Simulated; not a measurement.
Input for the program (plane-wave DFT, PAW):

```yaml
crystal:
  lattice:
    - [1.5816962839, -5.5984783355, 0.0]
    - [1.5816962839, 5.5984783355, 0.0]
    - [0.0, 0.0, 4.99442287]
  atoms:
    - { symbol: Mo, position: [0.90647496, 0.09352504, 0.49906604] }
    - { symbol: Mo, position: [0.09352504, 0.90647496, 0.99906604] }
    - { symbol: P, position: [0.5691203, 0.4308797, 0.38022744] }
    - { symbol: P, position: [0.4308797, 0.5691203, 0.88022744] }
    - { symbol: P, position: [0.29964667, 0.70035333, 0.19570753] }
    - { symbol: P, position: [0.70035333, 0.29964667, 0.69570753] }
basis:
  ecutwfc: 420
kpoints:
  mp_grid: { grid: [12, 12, 8] }
hamiltonian:
  xc: pbe
scf:
  occupations: { method: gaussian, width: 0.1 }
output:
  forces: true
  stress: true
  eigenvalues: true
  populations: true
```

Launched with
```bash
dft run input.yaml --threads 1 --pin off --max-ram 2560MiB --backend cpu --events-out ev --progress --plain --runs-dir out
```

These are results of an electronic-structure code, DFT PBE, scalar-relativistic, plane waves, PAW, not measurements.

Part of what the program printed, abridged:

```
Pseudopotentials: kind: paw
Pseudopotential: Mo, paw, valence charge 14, recommended cutoff 420 eV (normal)
Pseudopotential: P, paw, valence charge 5, recommended cutoff 420 eV (normal)
Functional definition: PBE
Crystal: 6 atoms, lattice volume = 88.452 Å³
Basis set: ecut = 420 eV, 1743 PW (Γ), exchange–correlation on 80×80×72 points (8 copies of the dense FFT grid, shifted against one another)
Bands: 30, of which v1, the nominal top of the filled ones, is band 24 counted from 1 (23 counted from 0)
Symmetry: 4 space group operations
Space group: Cmc21 (ITA 36), of the structure as read, at distance tolerance 4.5e-5 Å
k-points: 215 of 1152 (time reversal used)
Initial density: superposition of atomic densities (neutral atoms: chi_scale 0, normalization atom), corrected by the library's trained network
Initial wavefunctions: pseudopotential atomic-orbital guess
Functional: x = pbe(κ = 0.804, μ = 0.21951497), c = pbe(β = 0.06672455)
SCF iter   1: F=—  HF=-12938.036953 eV  |F-HF|=—  |Δ(HF+E_count)|=         —  Δρ=6.49e-3  dr2=2.41e-2  ethr=1.77e-3  ⟨swp⟩=6.2  Hψ=30361  notcnv=0
SCF iter   2: F=—  HF=-12938.037440 eV  |F-HF|=—  |Δ(HF+E_count)|=   4.86e-4  Δρ=3.50e-3  dr2=6.62e-3  ethr=5.02e-5  ⟨swp⟩=1.5  Hψ=8378  notcnv=0  defer=1
SCF iter   3: F=—  HF=-12938.038004 eV  |F-HF|=—  |Δ(HF+E_count)|=   5.65e-4  Δρ=5.21e-4  dr2=2.58e-4  ethr=1.38e-5  ⟨swp⟩=2.5  Hψ=9766  notcnv=0  defer=1
SCF iter   4: F=—  HF=-12938.037981 eV  |F-HF|=—  |Δ(HF+E_count)|=   2.35e-5  Δρ=1.22e-4  dr2=1.36e-5  ethr=5.37e-7  ⟨swp⟩=2.2  Hψ=9374  notcnv=0  defer=1
SCF iter   5: F=—  HF=-12938.037977 eV  |F-HF|=—  |Δ(HF+E_count)|=   3.26e-6  Δρ=2.46e-5  dr2=6.74e-7  ethr=2.83e-8  ⟨swp⟩=2.6  Hψ=9883  notcnv=0  defer=1
SCF iter   6: F=-12938.037977 eV  HF=-12938.037977 eV  |F-HF|=6.55e-10  |Δ(HF+E_count)|=   8.46e-8  Δρ=5.62e-6  dr2=3.16e-8  ethr=2.08e-10  ⟨swp⟩=8.4  Hψ=29690  notcnv=0
SCF 1 converged in 6 iterations: F = -12938.037977 eV  dr2 = 3.16e-8
SCF converged after 6 iterations
Free energy (F): -12938.037977 eV
Harris-Foulkes:  -12938.037977 eV  (|F-HF|=6.55e-10)
Internal energy: -12938.032355 eV  (E = F + TS)
E sigma→0 (E₀):  -12938.035166 eV
Entropy (-TS):   -0.005622 eV (-0.937 meV/atom)
Fermi energy:    14.541038 eV
--- Per-component energies (eV) ---
  E_band       = -139.489747
  E_kinetic    = 1175.826395
  E_local      = -2531.818376  (includes V_loc(G=0)·N_el)
  E_nonlocal   = 418.989758
  E_hartree    = 912.372072
  E_xc         = -618.809062
  E_vxc        = -709.198417  (∫ρ·V_xc dr)
  E_paw        = -8679.951795  (= ΣΔE_a)
  E_vpaw       = -318.036627  (= ΣTr[D̂ρ^β])
  E_aug_tail   = 0.000111  (compensation charges beyond the density's cutoff)
  E_ewald      = -3614.641458
  E_smearing   = -0.005622  (= −TS)
--- Forces (eV/Å), atoms counted from 1 ---
  atom   1  Mo     0.00000000    -0.05771535    -0.01938032
  atom   2  Mo     0.00000000     0.05771535    -0.01938032
  atom   3  P      0.00000000     0.05841719    -0.09791179
  atom   4  P      0.00000000    -0.05841719    -0.09791179
  atom   5  P      0.00000000     0.29773592     0.11729972
  atom   6  P      0.00000000    -0.29773592     0.11729972
--- Stress (GPa, compression-positive) ---
        0.430439       0.000000       0.000000
        0.000000       1.629338       0.000000
        0.000000       0.000000       1.934121
  P = ⅓ Tr σ = 1.3313 GPa (13.313 kbar)
--- Band table (eV; the first three rows and the last of 215) ---
  k-point 0: bands = ["-46.4140", "-46.3999", "-20.5818", "-20.5732", "-20.5622", "-20.5280", "-20.4559", "-20.4471", "-0.1887", "2.2306", "4.5673", "5.2447", "7.9689", "8.5656", "9.5763", "10.1276", "10.8254", "12.1773", "12.2300", "12.2526", "12.5260", "13.1219", "13.4741", "13.6362", "14.8780", "15.5710", "15.8110", "16.3741", "17.0440", "18.7311"]
  k-point 1: bands = ["-46.4134", "-46.4004", "-20.5810", "-20.5727", "-20.5629", "-20.5312", "-20.4543", "-20.4465", "-0.1021", "2.1770", "4.5896", "5.0309", "8.0564", "8.6700", "8.9496", "10.6486", "11.0372", "11.9017", "12.0759", "12.3011", "12.8895", "13.1590", "13.4416", "13.8076", "14.9543", "15.5998", "15.9089", "16.5372", "16.9992", "18.6246"]
  k-point 2: bands = ["-46.4119", "-46.4020", "-20.5789", "-20.5707", "-20.5650", "-20.5394", "-20.4508", "-20.4452", "0.1512", "1.9690", "4.6406", "4.7116", "7.7736", "8.1801", "9.4118", "11.0999", "11.4481", "11.6164", "11.7912", "12.3912", "13.2621", "13.4128", "13.4185", "14.1103", "15.1475", "15.6327", "16.1816", "16.8876", "16.9606", "18.4754"]
  k-point 214: bands = ["-46.4069", "-46.4069", "-20.5719", "-20.5719", "-20.5653", "-20.5653", "-20.4391", "-20.4391", "1.4719", "1.4719", "3.4170", "3.4170", "9.2551", "9.2551", "10.3946", "10.3946", "11.7096", "11.7096", "11.7273", "11.7273", "13.0209", "13.0209", "13.4911", "13.4911", "15.6925", "15.6925", "17.0681", "17.0681", "17.3504", "17.3504"]
--- Löwdin populations: 6 sites ---
  site symbol q [e]
     0     Mo     14.0147
     1     Mo     14.0147
     2      P      4.7948
     3      P      4.7948
     4      P      4.9460
     5      P      4.9460
  spilling = 0.010183 (of n_electrons = 48.000000)
```

The run converged.

It took 67 s on 1 thread of Intel(R) Xeon(R) Processor @ 2.70GHz, on a shared host, peak memory 0.68 GiB.